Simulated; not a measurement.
# SnO, space group P4/nmm: an SCF with error handling

Computed with the program's Python interface.

Interactive session:
```pycon
>>> import dft as az
>>> import numpy as np
>>> vectors = np.array([
...     [3.7986, 0.0, 0.0],
...     [0.0, 3.7986, 0.0],
...     [0.0, 0.0, 4.8408],
... ])
>>> cell = (
...     az.Lattice.of(vectors)
...     .atom("Sn", [0.5, 0.0, 0.2369])
...     .atom("Sn", [0.0, 0.5, 0.7631])
...     .atom("O", [0.0, 0.0, 0.0])
...     .atom("O", [0.5, 0.5, 0.0])
... )
>>> [site.symbol for site in cell.resolved().sites]
['Sn', 'Sn', 'O', 'O']
>>> base = cell.calculation()
>>> base = base.pseudopotentials("paw")
>>> base = base.kpoints(6, 6, 4)
>>> base = base.occupations(az.OccupationsMethod.FIXED)
>>> token = az.CancelToken()
>>> def watch(event):
...     if event["event"] == "scf_iter":
...         row = event["data"]
...         print(f"iteration {row['iter']:2d}  Harris-Foulkes {row['harris_foulkes_ev']:.5f} eV  residual {row['dr2_ev']:.2e} eV")
...         if row["dr2_ev"] < 1e-2:
...             token.cancel()
...
>>> try:
...     base.session().plan().execute(on_event=watch, cancel=token)
...     print("finished before the stop was seen")
... except az.CancelledError:
...     print("stopped by the token")
...
DeckWarning: basis.ecutwfc = 420 eV, auto-derived from the records' recommended cutoffs: set by Sn (normal level)
iteration  1  Harris-Foulkes -13183.34471 eV  residual 1.24e-03 eV
stopped by the token
```

Caveats:
- Total energies depend on the potentials; only differences at equal settings carry meaning. A total without «per atom» is that of the cell as typed.
- No functional is typed, so the default, PBE, holds.
- The starting cell is as deposited in a crystallographic database; the results hold for this polymorph, which needn't be the stable one.
- Warnings are shown shortened and without file and line.
- Hardware and time: 1.4 s on 1 thread of Arm Neoverse V1, on a shared host, peak memory 0.36 GiB.
